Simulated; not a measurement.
The system is EuMn2P2.

```
CELL_PARAMETERS angstrom
4.14300 0.00000 0.00000
-2.07150 3.58794 0.00000
0.00000 0.00000 7.03400
ATOMIC_POSITIONS crystal
Eu 0.00000 0.00000 0.00000
Mn 0.66667 0.33333 0.38000
Mn 0.33333 0.66667 0.62000
P 0.66667 0.33333 0.74000
P 0.33333 0.66667 0.26000
```

* Program: an electronic-structure code
* Task: relaxation of cell and atoms
* Functional: LDA
* Potentials or basis: built-in PAW
* Cutoff: 420 eV (not typed: the program's choice for these potentials)
* k mesh: 8 × 8 × 4
* Occupations: fermi-dirac, width 0.05 eV
* Spin: collinear spin, ferromagnetic start
* Starting moments: [7.0, 4.0, 4.0, 0.0, 0.0] μB

At the start: volume 20.91 Å³/atom.

Problem. Where does the relaxation end?

Solution. It ends after 8 steps and the volume is 15.80 Å³/atom (-24.5 %); space group P-3m1 (No. 164, to 0.05 Å); moment 9.86 μB per cell.

The path:
| step | energy change (eV) | largest force (eV/Å) | volume (Å³) |
| --- | --- | --- | --- |
| 1 | 0.0000 | 1.3886 | 104.56 |
| 2 | -1.5187 | 1.5685 | 90.53 |
| 3 | -2.2130 | 1.3997 | 78.67 |
| 4 | -2.2736 | 0.7211 | 77.21 |
| 5 | -2.3437 | 0.0627 | 79.47 |
| 6 | -2.3465 | 0.0290 | 78.90 |
| 7 | -2.3469 | 0.0067 | 78.98 |
| 8 | -2.3414 | 0.0079 | 78.98 |

Final structure:
```
CELL_PARAMETERS angstrom
3.70144 0.00000 0.00000
-1.85072 3.20554 0.00000
0.00000 0.00000 6.65679
ATOMIC_POSITIONS crystal
Eu 0.00000 0.00000 0.00000
Mn 0.66667 0.33333 0.38324
Mn 0.33333 0.66667 0.61676
P 0.66667 0.33333 0.71561
P 0.33333 0.66667 0.28439
```

Caveat: the electronic state changed during the relaxation; the volume moved by over 15 %; the plane-wave basis is chosen anew once the cell has moved, so the energies of steps on either side of that aren't comparable; without U or exact exchange the f levels are misplaced, which can shift volumes; only a ferromagnetic start was run, and an antiferromagnetic order may lie lower in energy; the PAW data sets come from PBE, with cores solved anew for the run's functional, which leaves a small shift of forces and pressure.

Run time: the LDA cell relaxation behind this (5 atoms in its input) took 2.4 min of wall time on 2 threads of Arm Neoverse V1, with a peak memory of 0.67 GiB. The command was `dft run input.yaml --threads 2 --pin off --max-ram 5632MiB --backend cpu --events-out ev --progress --plain --runs-dir out`. The host was shared with other jobs. The program was a development build.
